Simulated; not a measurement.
**Which way does InAs + YP ⇌ InP + YAs run?**

Plane-wave DFT with scalar-relativistic PAW potentials, cutoff 420 eV, Γ-centred meshes chosen by cell and gap, Gaussian smearing with energies taken to zero width. Every cell was relaxed (cell and atoms) in a run of its own, within the symmetry of its start. Functional: PBE.

Total energies hold large constants for each element; a whole number of eV per atom of each element is taken off below, which cancels in a balanced reaction.

| compound | lowest structure computed | structures tried | V (Å³/atom) | gap on mesh (eV) | E (eV per formula unit, common shift removed) |
| --- | --- | --- | --- | --- | --- |
| InAs | F-43m | 5 | 29.62 | 0.00 | -0.4691 |
| YP | Fm-3m | 2 | 22.79 | 0.00 | -2.6854 |
| InP | F-43m | 5 | 26.46 | 0.44 | -0.0083 |
| YAs | Fm-3m | 6 | 24.71 | 0.00 | -2.9449 |

Question: Work out the reaction energy at 0 K.

Answer: ΔE = E(InP) + E(YAs) − E(InAs) − E(YP) = 0.201 eV, or 19 kJ per mole of reaction (50 meV/atom). The left side is lower: In takes As and Y takes P. All four are computed as solids; where they are solids at ordinary conditions entropy changes little. A lower structure that wasn't tried would shift the value, and mixed crystals may lie lower than either side.

Timing: 4 timed runs behind this (PBE cell relaxation; inputs of 2 atoms) took 13 to 53 s of wall time each, on 1 to 4 threads of various Arm Neoverse and Intel Xeon processors. Launch command of the longest: `dft run input.yaml --threads 1 --pin off --max-ram 2560MiB --backend cpu --events-out ev --progress --plain --runs-dir out`. The hosts were shared, so the times are rough. The program was a development build.
